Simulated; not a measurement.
# NbC, space group P6_3/mmc: a phonon calculation by linear response

Program: an electronic-structure code, Python API.

Input file `nbc.extxyz`:
```text
4
Lattice="3.13617385 0.0 0.0 -1.56808692 2.71600622 0.0 0.0 0.0 5.366184" Properties=species:S:1:pos:R:3 pbc="T T T"
Nb    1.56808694    0.90533540    4.02463800
Nb   -0.00000002    1.81067082    1.34154600
C     0.00000000    0.00000000    0.00000000
C     0.00000000    0.00000000    2.68309200
```

Run as a notebook:

```python
from pathlib import Path

import dft as az
import numpy as np
```

```python
crystal = az.Crystal.from_extxyz('nbc.extxyz')
```

```python
crystal.resolved().sites[-1]
```

    Site(symbol='C', position=(0.0, 0.0, 0.5), moment=None, axis=None, held=None, saved=None)

```python
base = (
    crystal.calculation()
    .functional('lda')
    .basis(34 * az.Ry)
    .occupations('cold')
    .kpoints(12, 12, 6)
    .phonons('dfpt', points=[(0, 0, 0), (0, 0, 0.5), (0.5, 0, 0.5)])
)
result = base.run(threads=1, pin='off', runs_dir='runs')
ph = result.phonons
```

```python
for q in ph.qpoints:
    thz = np.asarray(q.omega_inv_cm) / 33.35641
    print('q = ({:.2f}, {:.2f}, {:.2f})'.format(*q.q_frac), np.round(thz, 2) + 0.0, 'THz')
```

    q = (0.00, 0.00, 0.00) [ 0.    0.    0.    5.23  5.23  5.99 13.28 15.13 15.13 15.24 15.24 20.59] THz
    q = (0.00, 0.00, 0.50) [ 2.6   2.6   2.6   2.6   5.83  5.83 15.89 15.89 15.89 15.89 18.19 18.19] THz
    q = (0.50, 0.00, 0.50) [ 4.34  4.34  5.68  5.68  7.21  7.21 14.92 14.92 16.24 16.24 17.47 17.47] THz

What to keep in mind:
- The run is spin-unpolarised.
- The cell isn't relaxed first, so the values belong to this volume.
- The structure comes from a database of computed cells and needn't be a stable or known phase.
- The structure is taken as given; imaginary modes can come from an unrelaxed or unstable start. Phonons of metals also depend on mesh and smearing.
- Finished in 3.8 min on 1 thread of Arm Neoverse V2, with other jobs on the host, peak memory 1.4 GiB.
